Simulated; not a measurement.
Input and command of a calculation (plane waves; scalar-relativistic PAW potentials unless the input names others):

```yaml
crystal:
  lattice:
    - [2.898413667, 0.0, 0.0]
    - [-1.4492068335, 2.5100998663, 0.0]
    - [0.0, 0.0, 2.8276119036]
  atoms:
    - { symbol: W, position: [0.0, 0.0, -0.004332321] }
    - { symbol: C, position: [0.6666666667, 0.3333333333, 0.566310373] }
basis:
  ecutwfc: 420
  ecutrho_ratio: 2
kpoints:
  mp_grid: { grid: [24, 24, 22] }
hamiltonian:
  xc: pbesol
scf:
  occupations: { method: gaussian, width: 0.15 }
  max_iter: 80
output:
  forces: true
  eigenvalues: true
  stress: true
```

```bash
dft run input.yaml --threads 2 --pin off --max-ram 5120MiB --backend cpu --events-out ev --progress --plain --runs-dir out
```

Abridged log:
```
Warning: basis.ecutrho_ratio = 2 (ecutrho = 840 eV) is below the records' recommended 1680 eV
Basis set: ecut = 420 eV, 405 PW (Γ), exchange–correlation on 32×32×32 points (8 copies of the dense FFT grid, shifted against one another)
Bands: 13, of which v1, the nominal top of the filled ones, is band 9 counted from 1 (8 counted from 0)
Symmetry: 6 space group operations
k-points: 1212 of 12672 (time reversal used)
SCF iter   1: F=—  HF=-10503.438244 eV  |F-HF|=—  |Δ(HF+E_count)|=         —  Δρ=1.22e-2  dr2=2.72e-2  ethr=1.77e-3  ⟨swp⟩=5.1  Hψ=76276  notcnv=0
SCF iter   2: F=—  HF=-10503.435960 eV  |F-HF|=—  |Δ(HF+E_count)|=   2.28e-3  Δρ=7.77e-3  dr2=1.26e-2  ethr=1.51e-4  ⟨swp⟩=1.0  Hψ=25452  notcnv=0
SCF iter   3: F=—  HF=-10503.433459 eV  |F-HF|=—  |Δ(HF+E_count)|=   2.50e-3  Δρ=8.63e-4  dr2=1.02e-4  ethr=7.01e-5  ⟨swp⟩=2.1  Hψ=20204  notcnv=0
SCF iter   4: F=—  HF=-10503.433412 eV  |F-HF|=—  |Δ(HF+E_count)|=   4.71e-5  Δρ=2.42e-4  dr2=5.84e-6  ethr=5.64e-7  ⟨swp⟩=2.2  Hψ=24736  notcnv=0
SCF iter   5: F=—  HF=-10503.433382 eV  |F-HF|=—  |Δ(HF+E_count)|=   3.05e-5  Δρ=5.90e-5  dr2=5.59e-7  ethr=3.24e-8  ⟨swp⟩=2.0  Hψ=20739  notcnv=0
SCF iter   6: F=-10503.433381 eV  HF=-10503.433381 eV  |F-HF|=1.49e-8  |Δ(HF+E_count)|=   1.50e-7  Δρ=1.19e-5  dr2=2.27e-8  ethr=5.56e-10  ⟨swp⟩=6.1  Hψ=77380  notcnv=0
SCF 1 converged in 6 iterations: F = -10503.433381 eV  dr2 = 2.27e-8
SCF converged after 6 iterations
Free energy (F): -10503.433381 eV
Harris-Foulkes:  -10503.433381 eV  (|F-HF|=1.49e-8)
Internal energy: -10503.430080 eV  (E = F + TS)
E sigma→0 (E₀):  -10503.431731 eV
Entropy (-TS):   -0.003301 eV (-1.651 meV/atom)
Fermi energy:    20.724049 eV
--- Forces (eV/Å), atoms counted from 1 ---
  atom   1  W      0.00000000     0.00000000     3.11875703
  atom   2  C      0.00000000     0.00000000    -3.11868989
--- Stress (GPa, compression-positive) ---
        8.330589       0.000000       0.000000
        0.000000       8.330589       0.000000
        0.000000       0.000000      10.879089
  P = ⅓ Tr σ = 9.1801 GPa (91.801 kbar)
settings of this run that can trade accuracy for cost: basis.ecutrho_ratio < 4. Do not mix this run's numbers with those of runs without the same settings; the input reference describes each key
```

One setting here is unusual or wrong in general: a density cutoff too low for products of the waves, which reach up to 4 times the waves' cutoff (basis.ecutrho_ratio: not typed → 2). For this cell it did little harm to the result: the run converged in 6 SCF iterations (reference: 6) with an energy at zero smearing 0.72 meV/atom below the reference's, pressure 9.18 GPa, largest force 3.119 eV/Å, no gap on the mesh. A reference run from the same start on usual settings converged with pressure 9.13 GPa, largest force 3.119 eV/Å, no gap on the mesh.

Time: 14 s on 2 threads of Intel(R) Xeon(R) Platinum 8259CL CPU @ 2.50GHz (Skylake/Cascade Lake), on a shared host, peak memory 0.72 GiB.